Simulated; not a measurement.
input.yaml

```yaml
crystal:
  lattice:
    - [5.6629991939, 0.0, 0.0]
    - [-2.8314995969, 4.9043011635, 0.0]
    - [0.0, 0.0, 4.483]
  atoms:
    - { symbol: K, position: [0.0, 0.0, 0.0] }
    - { symbol: Au, position: [0.5, 0.0, 0.5] }
    - { symbol: Au, position: [0.5, 0.5, 0.5] }
    - { symbol: Au, position: [0.0, 0.5, 0.5] }
    - { symbol: Au, position: [0.3333333333, 0.6666666667, 0.0] }
    - { symbol: Au, position: [0.6666666667, 0.3333333333, 0.0] }
basis:
  ecutwfc: 420
kpoints:
  mp_grid: { grid: [9, 9, 8] }
hamiltonian:
  xc: pbe
scf:
  occupations: { method: gaussian, width: 0.1 }
output:
  forces: true
  stress: true
  eigenvalues: true
  write_density: true
  write_potential: true
  elf: true
  volumetric_format: npy
relax:
  adjacent_minimum: "off"
  f_tol: 0.005
  max_steps: 80
  cell: { stress_tol: 0.05 }
```

Command:
```bash
dft run input.yaml --threads 1 --pin off --max-ram 2560MiB --backend cpu --events-out ev --progress --plain --runs-dir out
```

Level of theory: DFT PBE, scalar-relativistic, plane waves, PAW.

Abridged output (iterations and final results):

```
SCF iter   1: F=—  HF=-67285.657166 eV  |F-HF|=—  |Δ(HF+E_count)|=         —  Δρ=1.79e-3  dr2=2.35e-3  ethr=1.77e-3  ⟨swp⟩=6.5  Hψ=14466  notcnv=0  defer=65
SCF iter   2: F=—  HF=-67285.658919 eV  |F-HF|=—  |Δ(HF+E_count)|=   1.75e-3  Δρ=1.06e-3  dr2=1.31e-3  ethr=2.26e-6  ⟨swp⟩=2.4  Hψ=6912  notcnv=0  defer=78
SCF iter   3: F=—  HF=-67285.659189 eV  |F-HF|=—  |Δ(HF+E_count)|=   2.69e-4  Δρ=2.96e-4  dr2=2.22e-4  ethr=1.26e-6  ⟨swp⟩=2.1  Hψ=5260  notcnv=0  defer=78
SCF iter   4: F=—  HF=-67285.659143 eV  |F-HF|=—  |Δ(HF+E_count)|=   4.58e-5  Δρ=1.45e-4  dr2=7.99e-5  ethr=2.13e-7  ⟨swp⟩=2.1  Hψ=6411  notcnv=0  defer=78
SCF iter   5: F=—  HF=-67285.659042 eV  |F-HF|=—  |Δ(HF+E_count)|=   1.01e-4  Δρ=7.10e-5  dr2=1.21e-5  ethr=7.69e-8  ⟨swp⟩=2.0  Hψ=4867  notcnv=0  defer=78
SCF iter   6: F=—  HF=-67285.659045 eV  |F-HF|=—  |Δ(HF+E_count)|=   3.29e-6  Δρ=2.97e-5  dr2=2.10e-6  ethr=1.17e-8  ⟨swp⟩=2.0  Hψ=5202  notcnv=0  defer=78
SCF iter   7: F=—  HF=-67285.659046 eV  |F-HF|=—  |Δ(HF+E_count)|=   1.02e-6  Δρ=1.07e-5  dr2=1.69e-7  ethr=2.02e-9  ⟨swp⟩=2.0  Hψ=5256  notcnv=0  defer=78
SCF iter   8: F=-67285.659046 eV  HF=-67285.659046 eV  |F-HF|=3.35e-8  |Δ(HF+E_count)|=   9.20e-8  Δρ=5.08e-6  dr2=6.08e-8  ethr=9.62e-11  ⟨swp⟩=13.5  Hψ=27060  notcnv=0
SCF 1 converged in 8 iterations: F = -67285.659046 eV  dr2 = 6.08e-8
relax step   1: F+E_penalty+E_count = -67285.65904597 eV  Δ(F+E_penalty+E_count) = +0.000e0 eV  max|allowed force component| = 1.311e-17 eV/Å  Δτ_max = 0.0000 Å  P = +5.940 GPa  Ω = 124.507 Å³  (8 SCF iters, dr2 threshold 1.00e-7 eV, accepted)
Crystal: 6 atoms, lattice volume = 139.888 Å³
Basis set: ecut = 420 eV, 2739 PW (Γ), exchange–correlation on 80×80×60 points (8 copies of the dense FFT grid, shifted against one another)
Initial density: handed on by an earlier stage of this run
Initial wavefunctions: those handed on with the density
SCF iter   1: F=—  HF=-67285.784660 eV  |F-HF|=—  |Δ(HF+E_count)|=         —  Δρ=1.04e-2  dr2=2.89e-1  ethr=2.63e-4  ⟨swp⟩=1.9  Hψ=16036  notcnv=0
SCF iter   2: F=—  HF=-67285.741769 eV  |F-HF|=—  |Δ(HF+E_count)|=   4.29e-2  Δρ=1.10e-2  dr2=1.76e-1  ethr=2.63e-4  ⟨swp⟩=3.1  Hψ=6804  notcnv=0  defer=3
SCF iter   3: F=—  HF=-67285.694041 eV  |F-HF|=—  |Δ(HF+E_count)|=   4.77e-2  Δρ=2.10e-3  dr2=7.71e-3  ethr=1.70e-4  ⟨swp⟩=2.2  Hψ=6329  notcnv=0  defer=219
SCF iter   4: F=—  HF=-67285.691702 eV  |F-HF|=—  |Δ(HF+E_count)|=   2.34e-3  Δρ=2.68e-4  dr2=1.10e-4  ethr=7.41e-6  ⟨swp⟩=2.0  Hψ=5473  notcnv=0  defer=220
SCF iter   5: F=—  HF=-67285.691617 eV  |F-HF|=—  |Δ(HF+E_count)|=   8.49e-5  Δρ=8.14e-5  dr2=8.04e-6  ethr=1.06e-7  ⟨swp⟩=2.0  Hψ=5610  notcnv=0  defer=220
SCF iter   6: F=-67285.691617 eV  HF=-67285.691617 eV  |F-HF|=5.00e-8  |Δ(HF+E_count)|=   4.50e-7  Δρ=1.81e-5  dr2=3.12e-7  ethr=5.77e-10  ⟨swp⟩=13.8  Hψ=28508  notcnv=0
SCF 2 converged in 6 iterations: F = -67285.691617 eV  dr2 = 3.12e-7
relax step   2: F+E_penalty+E_count = -67285.69161730 eV  Δ(F+E_penalty+E_count) = -3.257e-2 eV  max|allowed force component| = 1.773e-17 eV/Å  Δτ_max = 0.0000 Å  P = -3.946 GPa  Ω = 139.888 Å³  energy of the carried Pulay correction = -4.014e-3 eV  (6 SCF iters, dr2 threshold 6.00e-7 eV, accepted)
Crystal: 6 atoms, lattice volume = 133.551 Å³
Basis set: ecut = 420 eV, 2595 PW (Γ), exchange–correlation on 80×80×60 points (8 copies of the dense FFT grid, shifted against one another)
SCF iter   1: F=—  HF=-67285.805788 eV  |F-HF|=—  |Δ(HF+E_count)|=         —  Δρ=4.29e-3  dr2=4.40e-2  ethr=4.23e-5  ⟨swp⟩=1.7  Hψ=18713  notcnv=0
SCF iter   2: F=—  HF=-67285.800935 eV  |F-HF|=—  |Δ(HF+E_count)|=   4.85e-3  Δρ=4.72e-3  dr2=3.08e-2  ethr=4.23e-5  ⟨swp⟩=2.1  Hψ=6506  notcnv=0
SCF iter   3: F=—  HF=-67285.792346 eV  |F-HF|=—  |Δ(HF+E_count)|=   8.59e-3  Δρ=7.30e-4  dr2=8.69e-4  ethr=2.96e-5  ⟨swp⟩=2.0  Hψ=5465  notcnv=0
SCF iter   4: F=—  HF=-67285.792065 eV  |F-HF|=—  |Δ(HF+E_count)|=   2.80e-4  Δρ=8.90e-5  dr2=9.30e-6  ethr=8.35e-7  ⟨swp⟩=2.1  Hψ=6154  notcnv=0
SCF iter   5: F=—  HF=-67285.791976 eV  |F-HF|=—  |Δ(HF+E_count)|=   8.94e-5  Δρ=3.09e-5  dr2=1.31e-6  ethr=5.77e-10  ⟨swp⟩=11.6  Hψ=28050  notcnv=0
SCF iter   6: F=-67285.791976 eV  HF=-67285.791976 eV  |F-HF|=1.69e-8  |Δ(HF+E_count)|=   1.14e-7  Δρ=6.28e-6  dr2=3.12e-8  ethr=5.77e-10  ⟨swp⟩=8.4  Hψ=23201  notcnv=0
SCF 3 converged in 6 iterations: F = -67285.791976 eV  dr2 = 3.12e-8
relax step   3: F+E_penalty+E_count = -67285.79197600 eV  Δ(F+E_penalty+E_count) = -1.004e-1 eV  max|allowed force component| = 1.793e-17 eV/Å  Δτ_max = 0.0000 Å  P = -0.639 GPa  Ω = 133.551 Å³  energy of the carried Pulay correction = -2.402e-3 eV  (6 SCF iters, dr2 threshold 6.00e-7 eV, accepted)
Crystal: 6 atoms, lattice volume = 132.467 Å³
SCF iter   1: F=—  HF=-67285.795629 eV  |F-HF|=—  |Δ(HF+E_count)|=         —  Δρ=7.93e-4  dr2=1.35e-3  ethr=1.47e-6  ⟨swp⟩=2.0  Hψ=17369  notcnv=0
SCF iter   2: F=—  HF=-67285.795472 eV  |F-HF|=—  |Δ(HF+E_count)|=   1.57e-4  Δρ=8.07e-4  dr2=8.94e-4  ethr=1.29e-6  ⟨swp⟩=2.1  Hψ=5778  notcnv=0
SCF iter   3: F=—  HF=-67285.795227 eV  |F-HF|=—  |Δ(HF+E_count)|=   2.45e-4  Δρ=1.39e-4  dr2=3.00e-5  ethr=8.59e-7  ⟨swp⟩=2.3  Hψ=5574  notcnv=0
SCF iter   4: F=—  HF=-67285.795103 eV  |F-HF|=—  |Δ(HF+E_count)|=   1.24e-4  Δρ=1.64e-5  dr2=3.13e-7  ethr=5.77e-10  ⟨swp⟩=8.8  Hψ=27962  notcnv=0
SCF iter   5: F=-67285.795103 eV  HF=-67285.795103 eV  |F-HF|=2.28e-8  |Δ(HF+E_count)|=   5.61e-8  Δρ=5.18e-6  dr2=3.62e-8  ethr=3.01e-10  ⟨swp⟩=6.0  Hψ=23788  notcnv=0
SCF 4 converged in 5 iterations: F = -67285.795103 eV  dr2 = 3.62e-8
relax step   4: F+E_penalty+E_count = -67285.79510254 eV  Δ(F+E_penalty+E_count) = -3.127e-3 eV  max|allowed force component| = 1.985e-17 eV/Å  Δτ_max = 0.0000 Å  P = +0.124 GPa  Ω = 132.467 Å³  energy of the carried Pulay correction = -2.110e-3 eV  (5 SCF iters, dr2 threshold 6.00e-7 eV, accepted)
Crystal: 6 atoms, lattice volume = 132.765 Å³
SCF iter   1: F=—  HF=-67285.795450 eV  |F-HF|=—  |Δ(HF+E_count)|=         —  Δρ=3.02e-4  dr2=1.81e-4  ethr=2.52e-7  ⟨swp⟩=2.7  Hψ=15228  notcnv=0
SCF iter   2: F=—  HF=-67285.795415 eV  |F-HF|=—  |Δ(HF+E_count)|=   3.54e-5  Δρ=2.35e-4  dr2=7.33e-5  ethr=1.74e-7  ⟨swp⟩=2.0  Hψ=6298  notcnv=0
SCF iter   3: F=—  HF=-67285.795299 eV  |F-HF|=—  |Δ(HF+E_count)|=   1.16e-4  Δρ=5.76e-5  dr2=4.95e-6  ethr=7.04e-8  ⟨swp⟩=2.0  Hψ=6498  notcnv=0
SCF iter   4: F=—  HF=-67285.795297 eV  |F-HF|=—  |Δ(HF+E_count)|=   1.94e-6  Δρ=9.14e-6  dr2=1.27e-7  ethr=4.76e-9  ⟨swp⟩=2.1  Hψ=5394  notcnv=0
SCF iter   5: F=-67285.795297 eV  HF=-67285.795297 eV  |F-HF|=6.10e-9  |Δ(HF+E_count)|=   1.71e-8  Δρ=2.80e-6  dr2=1.04e-8  ethr=7.02e-11  ⟨swp⟩=8.3  Hψ=21378  notcnv=0
SCF 5 converged in 5 iterations: F = -67285.795297 eV  dr2 = 1.04e-8
relax step   5: F+E_penalty+E_count = -67285.79529728 eV  Δ(F+E_penalty+E_count) = -1.947e-4 eV  max|allowed force component| = 3.238e-17 eV/Å  Δτ_max = 0.0000 Å  P = +0.005 GPa  Ω = 132.765 Å³  energy of the carried Pulay correction = -2.181e-3 eV  (5 SCF iters, dr2 threshold 7.31e-8 eV, accepted)
Basis set: ecut = 420 eV, 2595 PW (Γ), exchange–correlation on 80×80×64 points (8 copies of the dense FFT grid, shifted against one another)
Initial wavefunctions: pseudopotential atomic-orbital guess (no wavefunctions were taken with the density)
SCF iter   1: F=—  HF=-67285.794020 eV  |F-HF|=—  |Δ(HF+E_count)|=         —  Δρ=3.97e-4  dr2=8.30e-6  ethr=6.82e-8  ⟨swp⟩=3.2  Hψ=23313  notcnv=0
SCF iter   2: F=—  HF=-67285.797164 eV  |F-HF|=—  |Δ(HF+E_count)|=   3.14e-3  Δρ=2.98e-5  dr2=9.59e-7  ethr=7.98e-9  ⟨swp⟩=2.4  Hψ=6935  notcnv=0
SCF iter   3: F=—  HF=-67285.797164 eV  |F-HF|=—  |Δ(HF+E_count)|=   1.25e-7  Δρ=1.61e-5  dr2=3.91e-7  ethr=9.22e-10  ⟨swp⟩=2.0  Hψ=6906  notcnv=0
SCF iter   4: F=—  HF=-67285.797164 eV  |F-HF|=—  |Δ(HF+E_count)|=   2.29e-7  Δρ=5.30e-6  dr2=3.11e-8  ethr=3.76e-10  ⟨swp⟩=2.2  Hψ=6006  notcnv=0
SCF iter   5: F=—  HF=-67285.797164 eV  |F-HF|=—  |Δ(HF+E_count)|=   1.30e-7  Δρ=1.61e-6  dr2=2.28e-9  ethr=2.99e-11  ⟨swp⟩=2.0  Hψ=5493  notcnv=0
SCF iter   6: F=—  HF=-67285.797164 eV  |F-HF|=—  |Δ(HF+E_count)|=   1.88e-8  Δρ=3.67e-7  dr2=1.69e-10  ethr=2.19e-12  ⟨swp⟩=2.0  Hψ=5715  notcnv=0
SCF iter   7: F=-67285.797164 eV  HF=-67285.797164 eV  |F-HF|=1.46e-11  |Δ(HF+E_count)|=  2.62e-10  Δρ=5.54e-8  dr2=3.80e-12  ethr=1.00e-12  ⟨swp⟩=6.3  Hψ=16455  notcnv=0
SCF 6 converged in 7 iterations: F = -67285.797164 eV  dr2 = 3.80e-12
SCF converged after 7 iterations
Free energy (F): -67285.797164 eV
Harris-Foulkes:  -67285.797164 eV  (|F-HF|=1.46e-11)
Internal energy: -67285.789025 eV  (E = F + TS)
E sigma→0 (E₀):  -67285.793095 eV
Entropy (-TS):   -0.008139 eV (-1.357 meV/atom)
Fermi energy:    14.006842 eV
--- Per-component energies (eV) ---
  E_band       = -1670.693884
  E_kinetic    = 3277.065392
  E_local      = -13110.333152  (includes V_loc(G=0)·N_el)
  E_nonlocal   = 381.028989
  E_hartree    = 5579.093953
  E_xc         = -1274.559518
  E_vxc        = -1539.849703  (∫ρ·V_xc dr)
  E_paw        = -49314.697366  (= ΣΔE_a)
  E_vpaw       = -1836.800332  (= ΣTr[D̂ρ^β])
  E_aug_tail   = 0.007219  (compensation charges beyond the density's cutoff)
  E_ewald      = -12823.394542
  E_smearing   = -0.008139  (= −TS)
--- Forces (eV/Å), atoms counted from 1 ---
  atom   1  K      0.00000000     0.00000000     0.00000000
  atom   2  Au     0.00000000     0.00000000     0.00000000
  atom   3  Au     0.00000000     0.00000000     0.00000000
  atom   4  Au     0.00000000     0.00000000     0.00000000
  atom   5  Au     0.00000000     0.00000000     0.00000000
  atom   6  Au     0.00000000     0.00000000     0.00000000
--- Stress (GPa, compression-positive) ---
        0.000988       0.000000       0.000000
        0.000000       0.000988       0.000000
        0.000000       0.000000      -0.026046
  P = ⅓ Tr σ = -0.0080 GPa (-0.080 kbar)
--- Band table (eV; the first three rows and the last of 60) ---
  k-point 0: bands = ["-91.4263", "-91.4206", "-91.4206", "-91.3101", "-91.3101", "-43.0038", "-42.9796", "-42.9055", "-42.9055", "-42.8707", "-42.8707", "-42.8434", "-42.7948", "-42.7948", "-42.7606", "-42.7486", "-42.7210", "-42.7210", "-42.7007", "-42.7007", "-16.1651", "0.2791", "0.2791", "0.3146", "5.4145", "7.6846", "8.3575", "8.3575", "8.5422", "8.5422", "8.5436", "8.8244", "8.8244", "9.1461", "9.2287", "9.6543", "9.6543", "10.2435", "10.2435", "10.4071", "10.4071", "10.6929", "10.7874", "10.8853", "10.8853", "11.3171", "11.3171", "12.1229", "12.3992", "12.3992", "12.9349", "15.0288", "15.0342", "15.0342", "15.9139", "15.9139", "17.5333", "20.0189", "21.0934", "21.0934", "21.1286", "2 ...
  k-point 1: bands = ["-91.4262", "-91.4206", "-91.4206", "-91.3102", "-91.3101", "-43.0119", "-42.9713", "-42.9044", "-42.9044", "-42.8751", "-42.8751", "-42.8352", "-42.7948", "-42.7948", "-42.7606", "-42.7572", "-42.7165", "-42.7165", "-42.7019", "-42.7019", "-16.1647", "0.2794", "0.2794", "0.3034", "5.5605", "7.7655", "8.0760", "8.4486", "8.4486", "8.4607", "8.4607", "8.7320", "8.7320", "9.1660", "9.8178", "9.8587", "9.8587", "9.9743", "9.9743", "10.5823", "10.7150", "10.7150", "10.7807", "10.8959", "10.8959", "11.3743", "11.3743", "12.1231", "12.1413", "12.1413", "12.9894", "13.8820", "15.0533", "15.0533", "16.0217", "16.0217", "18.4078", "20.3356", "20.3356", "20.3647", "20.6221", "21. ...
  k-point 2: bands = ["-91.4261", "-91.4206", "-91.4206", "-91.3103", "-91.3101", "-43.0289", "-42.9474", "-42.9015", "-42.9015", "-42.8848", "-42.8848", "-42.8178", "-42.7948", "-42.7948", "-42.7817", "-42.7606", "-42.7067", "-42.7067", "-42.7050", "-42.7050", "-16.1638", "0.2768", "0.2803", "0.2803", "5.9688", "7.5493", "8.0008", "8.1684", "8.1684", "8.7042", "8.7042", "8.8241", "8.8241", "9.2156", "9.7329", "9.7329", "10.0509", "10.0509", "10.2927", "10.6453", "10.7646", "10.9132", "10.9132", "11.0427", "11.0427", "11.5529", "11.5529", "11.6280", "11.6280", "12.1233", "12.1456", "13.1838", "15.1173", "15.1173", "16.1925", "16.1925", "18.9521", "19.0419", "19.0419", "19.3539", "21.0476", " ...
  k-point 59: bands = ["-91.4233", "-91.4233", "-91.4206", "-91.3103", "-91.3103", "-42.9799", "-42.9799", "-42.8970", "-42.8907", "-42.8907", "-42.8830", "-42.8113", "-42.8113", "-42.8091", "-42.7812", "-42.7812", "-42.7085", "-42.7019", "-42.7019", "-42.6952", "-16.1622", "0.2491", "0.2778", "0.2778", "7.8770", "7.8770", "8.0839", "8.0839", "8.2616", "8.7537", "8.8943", "9.0570", "9.0570", "9.4319", "9.4319", "9.7845", "9.7845", "10.1401", "10.1401", "10.2368", "10.3305", "10.6504", "10.7260", "10.8697", "10.8697", "11.0337", "11.0395", "11.0395", "11.2163", "11.8202", "11.8202", "12.9125", "12.9125", "14.8536", "14.9686", "19.3345", "19.3345", "19.5204", "19.7192", "19.7192", "22.0685", " ...
--- Relaxed structure (5 steps of the walk, 5 accepted, 1 SCFs on fresh bases) ---
  F+E_penalty+E_count = -67285.79716417 eV   max|allowed force component| = 3.238e-17 eV/Å   (the final SCF, on the basis selected at the relaxed cell)
  cell:  # Å, volume = 132.7650 Å³
    - [5.82103569, 0.0, 0.0]
    - [-2.91051784, 5.04116478, 0.0]
    - [0.0, 0.0, 4.52430990]
  atoms:
    - { symbol: K, position: [0.0, 0.0, 0.0] }
    - { symbol: Au, position: [0.49999999, 0.0, 0.5] }
    - { symbol: Au, position: [0.5, 0.50000000, 0.5] }
    - { symbol: Au, position: [0.0, 0.5, 0.5] }
    - { symbol: Au, position: [0.33333333, 0.66666666, 0.0] }
    - { symbol: Au, position: [0.66666666, 0.33333333, 0.0] }
```

The relaxation met its thresholds.

Time: 2.7 min on 1 thread of Arm Neoverse V2, on a shared host, peak memory 0.6 GiB.

Spin–orbit coupling is left out, which can shift energies with elements as heavy as these.